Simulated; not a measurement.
Bulk crystal (CuO) after relaxation:

```
Cu O
1.0
     2.04435   -2.04232    0.15962
     2.04435    2.04232    0.15962
    -0.39731    0.00000    5.07650
Cu O
2 2
Cartesian
  1.0222 1.0212 0.0798
  0.8235 -1.0212 2.6181
  1.9450 -0.0002 1.4287
  1.7464 0.0002 3.9670
```

Miller indices refer to the conventional cell of C2/c (No. 15), a = 4.101 Å, b = 4.085 Å, c = 5.092 Å, α = 90.00°, β = 90.01°, γ = 90.00°.

The (110) slab of 9 planes, 11.6 Å thick with 15 Å of vacuum as cut; outer planes Cu (top) and Cu (bottom).

Method: DFT PBEsol, scalar-relativistic, plane waves, PAW. Plane waves to 420 eV, a k mesh through Γ of 12×7×1 on the computed 17-atom cell and Gaussian smearing (0.10 eV); no spin polarisation. The cell repeats along c with a dipole correction in the vacuum.

The slab isn't stoichiometric (Cu9O8), so its surface energy depends on the chemical potentials; it is given with the excess atoms taken from the element's standard state, a limit at which the compound may itself be unstable, so the figure can be too low. The work function read from the bulk's Fermi level differs by 0.20 eV, so the slab's middle doesn't match the bulk reference (too thin, or relaxed to another structure or magnetic state).

With the atoms at the bulk's places:

* Surface energy with the excess atoms taken from the elements: 2.02 J/m²
* Work function: 4.04 eV

Q: What changes when all atoms relax within this surface cell and its symmetry?

A: The energy falls by 0.086 J/m² a face, and the largest move is 0.12 Å.

```
Surface energy with the excess atoms taken from the elements : 1.93 J/m²
Work function                                                : 3.87 eV
```

```tsv
plane (bottom to top)	atoms	spacing to next, bulk (Å)	relaxed (Å)	change (%)	rumpling (Å)
1	Cu	1.447	1.341	-7.3	0.000
2	CuO2	1.447	1.406	-2.9	0.024
3	Cu	1.447	1.492	+3.1	0.000
4	CuO2	1.447	1.434	-0.9	0.016
5	Cu	1.447	1.434	-0.9	0.000
6	CuO2	1.447	1.492	+3.1	0.016
7	Cu	1.447	1.406	-2.9	0.000
8	CuO2	1.447	1.341	-7.3	0.024
9	Cu				0.000
```

Spin polarisation was left out, and a magnetic state may lie lower.

Cost: 5 of the runs behind this needed 1.9 s to 6.5 min of wall time each (median 4.8 s), on 2 to 4 threads of AMD EPYC 9R45 (Zen 5), where recorded. For example: PBEsol single point (2 runs, 4 to 17 atoms), 2.8 to 69 s each on 2 threads; PBEsol relaxation (17 atoms), 6.5 min on 2 threads. Launch command of the longest: `dft run input.yaml --threads 2 --pin off --max-ram 5120MiB --backend cpu --events-out ev --progress --plain --runs-dir out`. The times give a sense of scale, and aren't a controlled comparison. Some hosts were shared, and the program was a development build.
